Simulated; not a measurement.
## How much do the gradients of K3NaSe2O8 depend on the method?

Cell: a computed structure from the Materials Project (it need not be an observed phase), ions relaxed with PBE at fixed cell.

Space group P-3m1 (No. 164); a = 5.8141, c = 7.4564 Å, γ = 120.00°.

| site | Wyckoff | site symmetry | x | y | z |
| --- | --- | --- | --- | --- | --- |
| K1 | 1b | -3m. | 0.0000 | 0.0000 | 0.5000 |
| K2 | 2d | 3m. | 0.6667 | 0.3333 | 0.1592 |
| Na | 1a | -3m. | 0.0000 | 0.0000 | 0.0000 |
| Se | 2d | 3m. | 0.6667 | 0.3333 | 0.7189 |
| O7 | 6i | .m. | 0.3578 | 0.1789 | 0.8004 |
| O13 | 2d | 3m. | 0.3333 | 0.6667 | 0.5014 |

One atom of each set is listed.

First run. All values are calculated (DFT, PBE, plane waves and PAW, scalar-relativistic, 420 eV cutoff, Γ-centred 5×5×4 k-points, Fermi–Dirac smearing 0.02 eV), not measured.

```tsv
site	V_zz (10²¹ V/m²)	η
K1	-1.86	0.00
K2	-0.005	0.00
Na	-0.29	0.00
Se	-2.55	0.00
O7	16.57	0.00
O13	17.53	0.00
```

Second run. The same atoms and settings, except that the functional is r2SCAN and the cutoff is 500 eV.

Problem. Given the first result, estimate the second.

Solution. 

```
site    V_zz     η  change of V_zz
  K1   -2.06  0.00           -0.20
  K2  -0.041  0.00           -0.04
  Na   -0.29  0.00            0.00
  Se   -2.84  0.00           -0.29
  O7   17.18  0.00           +0.61
 O13   18.03  0.00           +0.50
```

The largest change of V_zz is on O7, from 16.57 to 17.18. In per cent, |V_zz| changes by +11 on K, +11 on Se, +3 to +4 on O (all sites that start above 0.5).

For the second run: The largest force is 0.7 eV/Å, so the atoms aren't at the calculated equilibrium and relaxing them would move these values.

Cost: of two timed runs behind this (inputs of 14 atoms), the shorter needed 52 s of wall time and the longer 57 s, on one thread of Arm Neoverse V1. Launch command: `dft run input.yaml --threads 1 --pin off --max-ram 2560MiB --backend cpu --events-out ev --progress --plain --runs-dir out`. The hosts were shared, so the times are rough. The program was a development build.
